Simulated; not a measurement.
Consider a crystal of Zr₃Si₂ in space group Pm-3m (No. 221), with Zr on 3c; Si on 1a and 1b.

All numbers below come from DFT PBE, scalar-relativistic, plane waves, PAW. Cutoff 420 eV, Γ-centred mesh, Gaussian smearing, no spin polarisation.

Energies over the elements count from the elements' standard structures at the same level, with no fitted energy shifts.

Task: Which cell and coordinates does it relax to?

Result:

Space group Pm-3m (No. 221). a = 4.869 Å, b = 4.869 Å, c = 4.869 Å, α = 90.00°, β = 90.00°, γ = 90.00°
| atom | site | symmetry | x | y | z |
| --- | --- | --- | --- | --- | --- |
| Zr | 3c | 4/mm.m | 0.0000 | 0.5000 | 0.5000 |
| Si | 1a | m-3m | 0.0000 | 0.0000 | 0.0000 |
| Si | 1b | m-3m | 0.5000 | 0.5000 | 0.5000 |

Zr is surrounded by 2 Si at 2.43 Å, 4 Si at 3.44 Å and 8 Zr at 3.44 Å; around Si on its first site lie 12 Zr at 3.44 Å; Si on its second site has 6 Zr at 2.43 Å.

Task: Where does its energy lie, and is it a metal?

Result: The formation energy is +0.20 eV/atom and the gap on the 8×8×8 mesh of the 5-atom cell is 0 eV (a metal). A positive value: parting into the elements would lower its energy.

The last run used Gaussian smearing of 0.10 eV. Symmetry constrained the relaxation, so the result can be a saddle point. Another cell of Zr3Si2 relaxed alike, in P4/mbm (a Materials Project cell), lies 1.09 eV/atom lower, so this cell isn't the stable form at this level.

Wall-clock times, where recorded: PBE single point (2 runs, 5 atoms), 1.7 to 8.5 s each; PBE cell relaxation (3 runs, 5 to 10 atoms), 5.8 s to 3.3 min each. They ran on one thread of AMD EPYC 7R43 (Zen 3). Launch command: `dft run input.yaml --threads 1 --pin off --max-ram 2560MiB --backend cpu --events-out ev --progress --plain --runs-dir out`. Each time covers all that its run computed. The hosts were shared, and the program was a development build.
